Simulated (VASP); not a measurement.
# HRh (Fm-3m) in VASP: equation of state

Aim: energy against volume of HRh in PBE, for its equilibrium volume and stiffness.

Program: VASP 6.6.1. These are calculated values, not measurements. Logs are shortened: lines on timing, memory, paths and dates and some standing lists are left out, and cuts for length are marked.

## 1. The crystal as given

The structure is cubic, space group Fm-3m (No. 225). The conventional cell has a = 4.025 Å, b = 4.025 Å, c = 4.025 Å, α = 90.00°, β = 90.00°, γ = 90.00°. Around Rh (site symmetry m-3m) lie 6 H at 2.01 Å. Around H (site symmetry m-3m) lie 6 Rh at 2.01 Å.

The cell comes from a database or a generator and needn't be the stable form of this composition.

## 2. Equation of state, PBE, 7.66 Å³/atom (volume scaled by 0.94)

Contents of INCAR:

```
PREC = Accurate ; ENCUT = 520
EDIFF = 1E-7 ; ISMEAR = -1
SIGMA = 0.05 ; LREAL = F
LASPH = T ; NELM = 100
ALGO = Normal ; ISIF = 2
LWAVE = F ; LCHARG = F
GGA = PE ; NBANDS = 15
```

Contents of KPOINTS:

```
regular mesh
0
Gamma
  11 11 11
```

Contents of POSCAR:

```
HRh
1.0
    0.0000000000      1.9713963567      1.9713963567
    1.9713963567      0.0000000000      1.9713963567
    1.9713963567      1.9713963567      0.0000000000
Rh H
1 1
Direct
    0.0000000000      0.0000000000      0.0000000000
    0.5000000000      0.5000000000      0.5000000000
```

Potentials or basis: VASP PAW PBE potentials, release 64 (Rh_pv, H).

The run is started by

```sh
> cat potpaw_PBE.64/Rh_pv/POTCAR potpaw_PBE.64/H/POTCAR > POTCAR
> mpirun -np 1 vasp_std > vasp.out
```

OUTCAR:

```text
PREC = Accurate
   ENCUT = 520
   EDIFF = 1E-7
   ISMEAR = -1
   LREAL = F
   LASPH = T
   NELM = 100
   ISIF = 2
   GGA = PE

 ion  position               nearest neighbor table
   1  0.000  0.000  0.000-   2 1.97   2 1.97   2 1.97   2 1.97   2 1.97   2 1.97
   2  0.500  0.500  0.500-   1 1.97   1 1.97   1 1.97   1 1.97   1 1.97   1 1.97

  LATTYP: Found a face centered cubic cell.
 ALAT       =     3.9427927134

  Lattice vectors:

 A1 = (   0.0000000000,   1.9713963567,   1.9713963567)
 A2 = (   1.9713963567,   0.0000000000,   1.9713963567)
 A3 = (   1.9713963567,   1.9713963567,   0.0000000000)

Analysis of symmetry for initial positions (statically):
=====================================================================
 Subroutine PRICEL returns:
 Original cell was already a primitive cell.

 Routine SETGRP: Setting up the symmetry group for a
 face centered cubic supercell.

 Subroutine GETGRP returns: Found 48 space group operations
 (whereof 48 operations were pure point group operations)
 out of a pool of 48 trial point group operations.

The static configuration has the point symmetry O_h .

Analysis of symmetry for dynamics (positions and initial velocities):
=====================================================================
 Subroutine PRICEL returns:
 Original cell was already a primitive cell.

 Routine SETGRP: Setting up the symmetry group for a
 face centered cubic supercell.

 Subroutine GETGRP returns: Found 48 space group operations
 (whereof 48 operations were pure point group operations)
 out of a pool of 48 trial point group operations.

The dynamic configuration has the point symmetry O_h .

 Subroutine INISYM returns: Found 48 space group operations
 (whereof 48 operations are pure point group operations),
 and found     1 'primitive' translations

----------------------------------------------------------------------------------------

                                     Primitive cell

  volume of cell :      15.3233

  direct lattice vectors                    reciprocal lattice vectors
     0.000000000  1.971396357  1.971396357    -0.253627333  0.253627333  0.253627333
     1.971396357  0.000000000  1.971396357     0.253627333 -0.253627333  0.253627333
     1.971396357  1.971396357  0.000000000     0.253627333  0.253627333 -0.253627333

  length of vectors
     2.787975464  2.787975464  2.787975464     0.439295427  0.439295427  0.439295427

  position of ions in fractional coordinates (direct lattice)
     0.000000000  0.000000000  0.000000000
     0.500000000  0.500000000  0.500000000

  ion indices of the primitive-cell ions
[... 114 lines left out ...]
   EMIN   =  10.00;   EMAX   =-10.00  energy-range for DOS
   EFERMI =   0.00;   METHOD = LEGACY
   ISMEAR =    -1;   SIGMA  =   0.05  broadening in eV -4-tet -1-fermi 0-gaus
   EFERMI_NEDOS =   21; number of points for ismear=-14 and -15
   IALGO  =     38    algorithm
   IMIX   =      4    mixing-type and parameters
     AMIX     =   0.40;   BMIX     =  1.00
     AMIX_MAG =   1.60;   BMIX_MAG =  1.00
  volume/ion in A,a.u.               =       7.66        51.70
  Fermi-wavevector in a.u.,A,eV,Ry     =   1.660852  3.138555 37.530700  2.758429
  Thomas-Fermi vector in A             =   2.748016
   LORBIT       =      0    0 simple, 1 ext, 2 COOP (PROOUT), +10 PAW based schemes
   GGA     = PE    functional components
   LHFCALC =     F    Hartree Fock is set to
   AEXX    =    0.0000 exact exchange contribution
   IVDW    =     0    specifies the selected vdW correction
   LEPSILON=     F    determine dielectric tensor
   LRPA    =     F    only Hartree local field effects (RPA)
 non-spin polarized calculation
  energy-cutoff  :      520.00
  volume of cell :       15.32
 maximum number of plane-waves:       428
 NGX is ok and might be reduce to    24
   NGX = 11   NGY = 11   NGZ = 11

 number of electron      16.0000002 magnetization

 Free energy of the ion-electron system (eV)
  ---------------------------------------------------
  ext. energy  EPLUGINS =         0.00000000
  ---------------------------------------------------
  free energy    TOTEN  =       -10.48002340 eV

  energy without entropy =      -10.46271409  energy(sigma->0) =      -10.47136875

 E-fermi :  11.7664     XC(G=0): -13.9923

 val. band max:       11.7540636388   @ k =  -0.4545   0.1818   0.0000
 cond. band min:      11.7873818311   @ k =  -0.3636   0.3636   0.1818
 fundamental gap:      0.0333181924
 Fermi energy:        11.7664288884

 k-point     1 :       0.0000    0.0000    0.0000
  band No.  band energies     occupation
      1     -34.5923      2.00000
      2     -34.5923      2.00000
      3     -34.5923      2.00000
      4       0.3751      2.00000
      5       8.6463      2.00000
      6       8.6463      2.00000
      7       8.6463      2.00000
      8      10.3364      2.00000
      9      10.3364      2.00000
     10      23.6305      0.00000
     11      26.7821      0.00000
     12      28.8800      0.00000
     13      28.8800      0.00000
     14      28.8800      0.00000
[... 689 lines left out ...]
      2     -34.7460      2.00000
      3     -34.6873      2.00000
      4       4.7358      2.00000
      5       6.2717      2.00000
      6       8.4772      2.00000
      7       8.8560      2.00000
      8      11.6157      1.90646
      9      12.6388      0.00000
     10      18.1298      0.00000
     11      22.2620      0.00000
     12      27.5908      0.00000
     13      29.8947      0.00000
     14      32.8997      0.00000
     15      35.7018      0.00000

 [... further k-points ...]

------------------------ aborting loop because EDIFF is reached ----------------------------------------

  FORCE on cell =-STRESS in cart. coord.  units (eV):
  Direction    XX          YY          ZZ          XY          YZ          ZX
  --------------------------------------------------------------------------------------
  -------------------------------------------------------------------------------------
  Total        1.8897534      1.8897534      1.8897534      0.0000000      0.0000000     -0.0000000
  in kB      197.5895006    197.5895006    197.5895006      0.0000000      0.0000000     -0.0000000
  external PRESSURE =     197.5895006 kB  Pullay stress =       0.0000000 kB

 VOLUME and BASIS-vectors are now :
 -----------------------------------------------------------------------------
  energy-cutoff  :      520.00
  volume of cell :       15.32
      direct lattice vectors                 reciprocal lattice vectors
     0.000000000  1.971396357  1.971396357    -0.253627333  0.253627333  0.253627333
     1.971396357  0.000000000  1.971396357     0.253627333 -0.253627333  0.253627333
     1.971396357  1.971396357  0.000000000     0.253627333  0.253627333 -0.253627333

 POSITION                                       TOTAL-FORCE (eV/Angst)
 -----------------------------------------------------------------------------------
      0.00000      0.00000      0.00000        -0.000000     -0.000000     -0.000000
      1.97140      1.97140      1.97140         0.000000      0.000000      0.000000
 -----------------------------------------------------------------------------------
    total drift:                                0.000000     -0.000000     -0.000000

  FREE ENERGIE OF THE ION-ELECTRON SYSTEM (eV)
  ---------------------------------------------------
  free  energy   TOTEN  =       -10.4800234001 eV

  energy  without entropy=      -10.4627140909  energy(sigma->0) =      -10.47136875
```

OSZICAR:

```text
N       E                     dE             d eps       ncg     rms          rms(c)
DAV:   1     0.127767023079E+03    0.12777E+03   -0.94302E+03  1703   0.117E+03
DAV:   2    -0.919480971758E+01   -0.13696E+03   -0.13054E+03  1918   0.340E+02
DAV:   3    -0.109806857390E+02   -0.17859E+01   -0.17835E+01  2072   0.424E+01
DAV:   4    -0.109867657606E+02   -0.60800E-02   -0.60799E-02  1953   0.253E+00
DAV:   5    -0.109868171236E+02   -0.51363E-04   -0.51362E-04  2093   0.204E-01    0.140E+01
DAV:   6    -0.104941564533E+02    0.49266E+00   -0.80696E-01  1834   0.121E+01    0.570E+00
DAV:   7    -0.104825939942E+02    0.11562E-01   -0.24139E-02  1827   0.128E+00    0.285E+00
DAV:   8    -0.104800989521E+02    0.24950E-02   -0.42138E-03  1932   0.805E-01    0.113E-01
DAV:   9    -0.104800301217E+02    0.68830E-04   -0.13063E-04  1918   0.136E-01    0.347E-02
DAV:  10    -0.104800243081E+02    0.58137E-05   -0.80558E-06  1890   0.242E-02    0.450E-03
DAV:  11    -0.104800233971E+02    0.91099E-06   -0.57585E-07  1925   0.563E-03    0.362E-03
DAV:  12    -0.104800234001E+02   -0.30368E-08   -0.10155E-08  1134   0.113E-03
   1 F= -.10480023E+02 E0= -.10471369E+02  d E =-.173093E-01
```

Run time: 11 s. Hardware: 1 thread of AMD EPYC 9R45 (Zen 5), shared host; peak memory 0.11 GiB.

Results:

```yaml
Free_energy: -10.4800 eV
Pressure: 19.8 GPa
Band_gap_on_the_k_mesh: none (metal or under the smearing width)
```

## 3. Equation of state, PBE, 7.82 Å³/atom (volume scaled by 0.96)

Contents of INCAR:

```
SYSTEM = HRh
PREC     = Accurate       ! precision mode
ENCUT    = 520            ! plane-wave cutoff, eV
EDIFF    = 1E-7           ! SCF threshold, eV
ISMEAR   = -1             ! smearing method
SIGMA    = 0.05           ! smearing width, eV
LREAL    = .FALSE.        ! projectors in reciprocal space
LASPH    = .TRUE.         ! aspherical terms in the spheres
NELM     = 60             ! most SCF steps
ALGO     = Normal         ! electronic algorithm
ISIF     = 2              ! what is computed and relaxed
LWAVE    = .FALSE.        ! write WAVECAR
LCHARG   = .FALSE.        ! write CHGCAR
GGA      = PE             ! functional
NBANDS   = 15             ! bands
```

Contents of KPOINTS:

```
Automatic mesh
0
G
  11 11 11
  0 0 0
```

Contents of POSCAR:

```
HRh
1.0
    0.0000000000      1.9852798871      1.9852798871
    1.9852798871      0.0000000000      1.9852798871
    1.9852798871      1.9852798871      0.0000000000
Rh H
1 1
Direct
    0.0000000000      0.0000000000      0.0000000000
    0.5000000000      0.5000000000      0.5000000000
```

Potentials or basis: VASP PAW PBE potentials, release 64 (Rh_pv, H).

The run is started by

```sh
> cat potpaw_PBE.64/Rh_pv/POTCAR potpaw_PBE.64/H/POTCAR > POTCAR
> mpirun -np 1 vasp_std > vasp.out
```

Wall time 10 s (1 thread of AMD EPYC 9R45 (Zen 5), shared host); peak memory 0.11 GiB.

Results (log left out):

* Free energy: -10.5140 eV
* Pressure: 13.3 GPa
* Band gap on the k mesh: none (metal or under the smearing width)

## 4. Equation of state, PBE, 7.99 Å³/atom (volume scaled by 0.98)

Contents of INCAR:

```
SYSTEM = HRh
PREC = Accurate
ENCUT = 520
EDIFF = 1E-7
ISMEAR = -1
SIGMA = 0.05
LREAL = .FALSE.
LASPH = .TRUE.
NELM = 100
ALGO = Normal
ISIF = 2
LWAVE = .FALSE.
LCHARG = .FALSE.
GGA = PE
NBANDS = 15
```

Contents of KPOINTS:

```
regular mesh
0
G
  11 11 11
  0 0 0
```

Contents of POSCAR:

```
HRh
1.0
    0.0000000000      1.9989719052      1.9989719052
    1.9989719052      0.0000000000      1.9989719052
    1.9989719052      1.9989719052      0.0000000000
Rh H
1 1
Direct
    0.0000000000      0.0000000000      0.0000000000
    0.5000000000      0.5000000000      0.5000000000
```

Potentials or basis: VASP PAW PBE potentials, release 64 (Rh_pv, H).

The run is started by

```sh
> cat potpaw_PBE.64/Rh_pv/POTCAR potpaw_PBE.64/H/POTCAR > POTCAR
> mpirun -np 1 vasp_std > vasp.out
```

OUTCAR:

```text
SYSTEM = HRh
   PREC = Accurate
   ENCUT = 520
   EDIFF = 1E-7
   ISMEAR = -1
   LREAL = .FALSE.
   LASPH = .TRUE.
   NELM = 100
   ISIF = 2
   GGA = PE

 ion  position               nearest neighbor table
   1  0.000  0.000  0.000-   2 2.00   2 2.00   2 2.00   2 2.00   2 2.00   2 2.00
   2  0.500  0.500  0.500-   1 2.00   1 2.00   1 2.00   1 2.00   1 2.00   1 2.00

  LATTYP: Found a face centered cubic cell.
 ALAT       =     3.9979438104

  Lattice vectors:

[... 932 lines left out ...]
 [... further k-points ...]

------------------------ aborting loop because EDIFF is reached ----------------------------------------

  FORCE on cell =-STRESS in cart. coord.  units (eV):
  Direction    XX          YY          ZZ          XY          YZ          ZX
  --------------------------------------------------------------------------------------
  -------------------------------------------------------------------------------------
  Total        0.7525270      0.7525270      0.7525270     -0.0000000      0.0000000      0.0000000
  in kB       75.4714362     75.4714362     75.4714362     -0.0000000      0.0000000      0.0000000
  external PRESSURE =      75.4714362 kB  Pullay stress =       0.0000000 kB

 VOLUME and BASIS-vectors are now :
 -----------------------------------------------------------------------------
  energy-cutoff  :      520.00
  volume of cell :       15.98
      direct lattice vectors                 reciprocal lattice vectors
     0.000000000  1.998971905  1.998971905    -0.250128578  0.250128578  0.250128578
     1.998971905  0.000000000  1.998971905     0.250128578 -0.250128578  0.250128578
     1.998971905  1.998971905  0.000000000     0.250128578  0.250128578 -0.250128578

 POSITION                                       TOTAL-FORCE (eV/Angst)
 -----------------------------------------------------------------------------------
      0.00000      0.00000      0.00000         0.000000     -0.000000     -0.000000
      1.99897      1.99897      1.99897        -0.000000      0.000000      0.000000
 -----------------------------------------------------------------------------------
    total drift:                                0.000000     -0.000000     -0.000000

  FREE ENERGIE OF THE ION-ELECTRON SYSTEM (eV)
  ---------------------------------------------------
  free  energy   TOTEN  =       -10.5355499669 eV

  energy  without entropy=      -10.5171054057  energy(sigma->0) =      -10.52632769
```

OSZICAR:

```text
N       E                     dE             d eps       ncg     rms          rms(c)
DAV:   1     0.125091363307E+03    0.12509E+03   -0.92950E+03  1680   0.116E+03
DAV:   2    -0.923796571066E+01   -0.13433E+03   -0.12744E+03  1876   0.335E+02
DAV:   3    -0.110321862934E+02   -0.17942E+01   -0.17909E+01  2100   0.422E+01
DAV:   4    -0.110389574975E+02   -0.67712E-02   -0.67696E-02  1974   0.264E+00
DAV:   5    -0.110390170892E+02   -0.59592E-04   -0.59591E-04  2149   0.220E-01    0.125E+01
DAV:   6    -0.105462267116E+02    0.49279E+00   -0.83463E-01  1855   0.122E+01    0.500E+00
DAV:   7    -0.105378370703E+02    0.83896E-02   -0.28235E-02  1883   0.131E+00    0.261E+00
DAV:   8    -0.105356073984E+02    0.22297E-02   -0.38486E-03  1953   0.772E-01    0.121E-01
DAV:   9    -0.105355570193E+02    0.50379E-04   -0.14203E-04  1876   0.143E-01    0.300E-02
DAV:  10    -0.105355508329E+02    0.61864E-05   -0.70665E-06  1890   0.248E-02    0.475E-03
DAV:  11    -0.105355499115E+02    0.92146E-06   -0.83058E-07  1932   0.659E-03    0.315E-03
DAV:  12    -0.105355499669E+02   -0.55468E-07   -0.11687E-08  1092   0.133E-03
   1 F= -.10535550E+02 E0= -.10526328E+02  d E =-.184446E-01
```

stdout:

```text
POSCAR found type information on POSCAR RhH
 POSCAR found :  2 types and       2 ions
 scaLAPACK will be used
 LDA part: xc-table for (Slater+PW92), standard interpolation
 POSCAR, INCAR and KPOINTS ok, starting setup
 FFT: planning ... GRIDC
 FFT: planning ... GRID_SOFT
 FFT: planning ... GRID
 WAVECAR not read
 entering main loop
```

Run time: 8.8 s. Hardware: 1 thread of AMD EPYC 9R45 (Zen 5), shared host; peak memory 0.11 GiB.

What came out:

```
Free energy            : -10.5355 eV
Pressure               : 7.5 GPa
Band gap on the k mesh : none (metal or under the smearing width)
```

## 5. Equation of state, PBE, 8.31 Å³/atom (volume scaled by 1.02)

Contents of INCAR:

```
SYSTEM = HRh
  PREC = Accurate
  ENCUT = 520
  EDIFF = 1E-7
  ISMEAR = -1
  SIGMA = 0.05
  LREAL = .FALSE.
  LASPH = .TRUE.
  NELM = 60
  ALGO = Normal
  ISIF = 2
  LWAVE = .FALSE.
  LCHARG = .FALSE.
  GGA = PE
  NBANDS = 15
```

KPOINTS is that of step 4.

Contents of POSCAR:

```
HRh
1.0
    0.0000000000      2.0258069449      2.0258069449
    2.0258069449      0.0000000000      2.0258069449
    2.0258069449      2.0258069449      0.0000000000
Rh H
1 1
Direct
    0.0000000000      0.0000000000      0.0000000000
    0.5000000000      0.5000000000      0.5000000000
```

The run is started by

```sh
> cat potpaw_PBE.64/Rh_pv/POTCAR potpaw_PBE.64/H/POTCAR > POTCAR
> mpirun -np 1 vasp_std > vasp.out
```

It took 10 s on 1 thread of AMD EPYC 9R45 (Zen 5), shared host; peak memory 0.11 GiB.

It converged, with:

```yaml
Free_energy: -10.5466 eV
Pressure: -2.2 GPa
Band_gap_on_the_k_mesh: none (metal or under the smearing width)
```

## 6. Equation of state, PBE, 8.48 Å³/atom (volume scaled by 1.04)

Contents of INCAR:

```
SYSTEM = HRh
PREC     = Accurate       ! precision mode
ENCUT    = 520            ! plane-wave cutoff, eV
EDIFF    = 1E-7           ! SCF threshold, eV
ISMEAR   = -1             ! smearing method
SIGMA    = 0.05           ! smearing width, eV
LREAL    = .FALSE.        ! projectors in reciprocal space
LASPH    = .TRUE.         ! aspherical terms in the spheres
NELM     = 60             ! most SCF steps
ALGO     = Normal         ! electronic algorithm
ISIF     = 2              ! what is computed and relaxed
LWAVE    = .FALSE.        ! write WAVECAR
LCHARG   = .FALSE.        ! write CHGCAR
GGA      = PE             ! functional
NBANDS   = 15             ! bands
```

Contents of KPOINTS:

```
Automatic mesh
0
G
  11 11 11
  0 0 0
```

Contents of POSCAR:

```
HRh
1.0
    0.0000000000      2.0389619041      2.0389619041
    2.0389619041      0.0000000000      2.0389619041
    2.0389619041      2.0389619041      0.0000000000
Rh H
1 1
Direct
    0.0000000000      0.0000000000      0.0000000000
    0.5000000000      0.5000000000      0.5000000000
```

Potentials or basis: VASP PAW PBE potentials, release 64 (Rh_pv, H).

The run is started by

```sh
> cat potpaw_PBE.64/Rh_pv/POTCAR potpaw_PBE.64/H/POTCAR > POTCAR
> mpirun -np 1 vasp_std > vasp.out
```

It took 11 s on 1 thread of AMD EPYC 9R45 (Zen 5), shared host; peak memory 0.11 GiB.

It converged, with:

```
Free energy            : -10.5385 eV
Pressure               : -6.2 GPa
Band gap on the k mesh : none (metal or under the smearing width)
```

## 7. Equation of state, PBE, 8.64 Å³/atom (volume scaled by 1.06)

Contents of INCAR:

```
PREC = Accurate
ENCUT = 520
EDIFF = 1E-7
ISMEAR = -1
SIGMA = 0.05
LREAL = False
LASPH = True
NELM = 60
ALGO = Normal
ISIF = 2
LWAVE = False
LCHARG = False
GGA = PE
NBANDS = 15
```

Contents of KPOINTS:

```
regular mesh
0
Gamma
  11 11 11
```

Contents of POSCAR:

```
HRh
1.0
    0.0000000000      2.0519492727      2.0519492727
    2.0519492727      0.0000000000      2.0519492727
    2.0519492727      2.0519492727      0.0000000000
Rh H
1 1
Direct
    0.0000000000      0.0000000000      0.0000000000
    0.5000000000      0.5000000000      0.5000000000
```

The run is started by

```sh
> cat potpaw_PBE.64/Rh_pv/POTCAR potpaw_PBE.64/H/POTCAR > POTCAR
> mpirun -np 1 vasp_std > vasp.out
```

It took 10 s on 1 thread of AMD EPYC 9R45 (Zen 5), shared host; peak memory 0.11 GiB.

It converged, with:

```yaml
Free_energy: -10.5225 eV
Pressure: -9.9 GPa
Band_gap_on_the_k_mesh: none (metal or under the smearing width)
```

## 8. Equation of state, PBE

Potentials or basis: VASP PAW PBE potentials, release 64 (Rh_pv, H).

No new run: the results of the series are fitted here.

Results:

* Equilibrium volume: 8.24 Å³/atom
* Bulk modulus: 229 GPa
* Pressure derivative of the bulk modulus: 4.8

Energy against volume, from the lowest point:
```
volume (Å³/atom)  energy (meV/atom)
           7.662              33.31
           7.825              16.33
           7.988               5.55
           8.151               0.30
           8.314               0.00
           8.477               4.08
           8.640              12.09
```
